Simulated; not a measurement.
**Two runs on Th**

The geometry is COD entry 9008553, unchecked; take it as a test cell.

First run: DFT, PBE, all-electron LAPW, scalar-relativistic.

```yaml
crystal:
  lattice:
    - [-2.055, 2.055, 2.055]
    - [2.055, -2.055, 2.055]
    - [2.055, 2.055, -2.055]
  atoms:
    - { symbol: Th, position: [0.0, 0.0, 0.0] }
kpoints:
  mp_grid: { grid: [14, 14, 14] }
scf:
  occupations: { method: methfessel_paxton, width: 0.2 }
hamiltonian:
  xc: pbe
  pseudopotentials: { kind: all_electron, lapw: { basis_error: 0.001 } }
output:
  forces: true
  stress: true
  eigenvalues: true
```

Result: converged; pressure -3.39 GPa; no gap on the k mesh; 7 SCF iterations.

No spin–orbit coupling, which matters for the heavy atoms here.

The input is then changed:

```diff
@@ -9,8 +9,9 @@
   mp_grid: { grid: [14, 14, 14] }
 scf:
-  occupations: { method: methfessel_paxton, width: 0.2 }
+  occupations: { method: cold, width: 0.2 }
 hamiltonian:
   xc: pbe
   pseudopotentials: { kind: all_electron, lapw: { basis_error: 0.001 } }
+  hubbard: { sites: [{ species: Th, l: f, u_eff: 6.0 }], double_counting: amf }
 output:
   forces: true
```

Question: Predict the outcome of the changed run.

Answer: It converged; pressure -3.54 GPa; no gap on the k mesh; 7 SCF iterations.

Run times: of two timed runs behind this, the shorter took 8.8 s of wall time and the longer 12 s, on one thread of Intel Xeon Platinum 8259CL (Skylake/Cascade Lake). Launch command: `dft run input.yaml --threads 1 --pin off --max-ram 2048MiB --backend cpu --events-out ev --progress --plain --runs-dir out`. The hosts were shared with other jobs. The program was a development build.
